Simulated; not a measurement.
**BaO: properties at the relaxed cell**

One table from this session's results is given with a row withheld; the runs are named, their logs left out.

Computed with an electronic-structure code (DFT r2SCAN, scalar-relativistic, plane waves, PAW, unless a step's input says otherwise).

## Starting point

It takes space group P6_3/mmc (No. 194, hexagonal). Conventional cell: a = 3.787 Å, b = 3.787 Å, c = 6.617 Å, α = 90.00°, β = 90.00°, γ = 120.00°. Ba (site symmetry -6m2) has 6 O at 2.74 Å as nearest neighbours. Around O (site symmetry -3m) lie 6 Ba at 2.74 Å.

Structure file:

```xyz
4
Lattice="3.7868 0.0000 0.0000 -1.8934 3.2794 0.0000 0.0000 0.0000 6.6167" Properties=species:S:1:pos:R:3 pbc="T T T"
Ba    0.0000    2.1863    1.6542
Ba    1.8934    1.0931    4.9625
O     0.0000    0.0000    3.3084
O     0.0000    0.0000    0.0000
```

It goes back to an entry of the Materials Project, which need not be the stable form.

It is the result of an earlier relaxation at this level (volume 20.54 Å³/atom; gap on the mesh: 2.94 eV).

Set-up of the first run:

input.yaml reads:

```yaml
crystal:
  lattice:
    - [3.7485013072, 0.0, 0.0]
    - [-1.8742506536, 3.2462973582, 0.0]
    - [0.0, 0.0, 6.5498927654]
  atoms:
    - { symbol: Ba, position: [0.3333333333, 0.6666666667, 0.25] }
    - { symbol: Ba, position: [0.6666666667, 0.3333333333, 0.75] }
    - { symbol: O, position: [0.0, 0.0, 0.5] }
    - { symbol: O, position: [0.0, 0.0, 0.0] }
basis:
  ecutwfc: 500
kpoints:
  mp_grid: { grid: [9, 9, 4] }
hamiltonian:
  xc: r2scan
scf:
  occupations: { method: gaussian, width: 0.02 }
output:
  forces: true
  stress: true
  eigenvalues: true
relax:
  adjacent_minimum: "off"
  f_tol: 0.01
  max_steps: 30
  cell: { stress_tol: 0.1, fix: [volume] }
```

On the command line:

```sh
> dft run input.yaml --threads 2 --pin off --max-ram 5120MiB --backend cpu --events-out ev --progress --plain --runs-dir out
```

Among the steps run: Volume × 0.97; Point at V/V0 = 1.03; The cell scaled to 0.94 of its volume; Point at V/V0 = 1.06.

One of the session's tables, all rows but one given; the rest of the session is left out.

It belongs to the step «Fit of the equation of state». 

| volume (Å³/atom) | energy above the lowest point (meV/atom) | pressure (GPa) | gap on the mesh (eV) |
| --- | --- | --- | --- |
| 19.310 | 19.2 | 5.27 | 2.93 |
| 19.926 | ? | ? | ? |
| 20.542 | 0.0 | 0.00 | 2.94 |
| 21.159 | 4.1 | -2.06 | 2.91 |
| 21.775 | 15.4 | -3.80 | 2.88 |

Estimate the missing values for volume (Å³/atom) = 19.926.

Worked estimate for «energy above the lowest point (meV/atom)». A straight line through the neighbours (19.310, 19.2) and (20.542, 0.0) gives 19.2 + (0.0 − 19.2) × (19.926 − 19.310) / (20.542 − 19.310) = 9.6; a parabola fitted to 3 rows on both sides gives 5.0.

As computed: energy above the lowest point (meV/atom): 4.5; pressure (GPa): 2.42; gap on the mesh (eV): 2.96. In «energy above the lowest point (meV/atom)» the line misses by +5.1 and the parabola by +0.5.

Wall times with 4 atoms in the input, where recorded: r2SCAN fixed-volume relaxation (4 runs), 7.8 to 10 s each; r2SCAN cell relaxation, 15 s. They ran on 2 threads (processor not recorded). Each time covers all that its run computed. The program was a development build.
